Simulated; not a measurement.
Crystal: NbB2.

```
CELL_PARAMETERS angstrom
3.08600 0.00000 0.00000
-1.54300 2.67255 0.00000
0.00000 0.00000 3.30600
ATOMIC_POSITIONS crystal
Nb 0.00000 0.00000 0.00000
B 0.66667 0.33333 0.50000
B 0.33333 0.66667 0.50000
```

- Program: an electronic-structure code
- Task: relaxation of cell and atoms
- Functional: revPBE
- Potentials or basis: built-in PAW
- Cutoff: 420 eV (not typed: the program's choice for these potentials)
- k mesh: 10 × 10 × 8
- Occupations: fermi-dirac, width 0.05 eV
- Spin: no spin polarisation

At the start: volume 9.09 Å³/atom.

**Question.** Where does the relaxation end?

**Answer.** It ends after 7 steps and the volume is 9.38 Å³/atom (+3.2 %); space group P6/mmm (No. 191, to 0.05 Å).

Step by step:
```
step  energy change (eV)  largest force (eV/Å)  volume (Å³)
   1              0.0000                0.0000        27.27
   2             -0.0227                0.0000        28.25
   3             -0.0239                0.0000        28.14
   4             -0.0240                0.0000        28.13
   5             -0.0252                0.0000        28.13
   6             -0.0252                0.0000        28.14
   7             -0.0252                0.0000        28.14
```

Final structure:
```yaml
crystal:
  lattice:
    - [3.11949, 0.00000, 0.00000]
    - [-1.55974, 2.70155, 0.00000]
    - [0.00000, 0.00000, 3.33919]
  atoms:
    - { symbol: Nb, position: [0.00000, 0.00000, 0.00000] }
    - { symbol: B, position: [0.66667, 0.33333, 0.50000] }
    - { symbol: B, position: [0.33333, 0.66667, 0.50000] }
```

Caveat: the plane-wave basis is chosen anew once the cell has moved, so the energies of steps on either side of that aren't comparable; the PAW data sets come from PBE, with cores solved anew for the run's functional, which leaves a small shift of forces and pressure.

Timing: the revPBE cell relaxation behind this (3 atoms in its input) took 2.1 s of wall time on 2 threads of AMD EPYC 9R45 (Zen 5), with a peak memory of 0.4 GiB. The command was `dft run input.yaml --threads 2 --pin off --max-ram 5632MiB --backend cpu --events-out ev --progress --plain --runs-dir out`. The host was shared with other jobs. The program was a development build.
